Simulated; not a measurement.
## VCl2O under changes of volume

One of the cells (20.963 Å³/atom); the others are scaled copies at fixed shape and fractional positions:

```
V Cl O
1.0
    -1.75894    1.82108    6.54455
     1.75894   -1.82108    6.54455
     1.75894    1.82108   -6.54455
V Cl O
1 2 1
Cartesian
  0.0000 1.8211 0.0000
  0.0000 0.0000 4.8799
  0.0000 0.0000 8.2092
  0.0000 0.0000 0.0000
```

The cell comes from a database or a generator and needn't be the stable form of this composition.

- Program: an electronic-structure code
- Functional: PBE
- Potentials or basis: built-in PAW
- Cutoff: 420 eV (not typed: the program's choice for these potentials)
- k mesh: 10 × 10 × 10
- Occupations: fermi-dirac, width 0.05 eV
- Spin: collinear spin, ferromagnetic start
- Starting moments: [2.0, 0.0, 0.0, 0.0] μB

```tsv
volume (Å³/atom)	energy over the lowest point (meV/atom)	pressure (GPa)	largest force (eV/Å)
19.706	?	?	?
20.125	0.89	1.2	0.125
20.544	0.00	-0.6	0.060
20.963	3.54	-2.1	0.230
21.383	11.03	-3.6	0.387
21.802	22.03	-4.8	0.531
22.221	36.20	-6.0	0.664
```

Q: What does the run at 19.706 Å³/atom give?

A: Energy over the lowest point 6.72 meV/atom; pressure 3.2 GPa; largest force 0.327 eV/Å.

Worked out: A Birch-Murnaghan fit of order 3 (a polynomial in V^(-2/3)) to the other rows has its minimum at 20.41 Å³/atom with B0 = V·E''(V) = 85 GPa and B' = 4.4 at fixed shape and positions, which overstates the stiffness. It gives 6.70 meV/atom at 19.706 Å³/atom, against the run's 6.72, and -dE/dV = 3.2 GPa, against 3.2.

Energies are extrapolated to zero smearing.

Timing: 7 timed runs behind this (PBE single point; inputs of 4 atoms) took 7 to 10 s of wall time each (median 7.6 s), on 2 threads of AMD EPYC 9B45 (Zen 5). Launch command: `dft run input.yaml --threads 2 --pin off --max-ram 5120MiB --backend cpu --events-out ev --progress --plain --runs-dir out`. The hosts were shared with other jobs. The program was a development build.
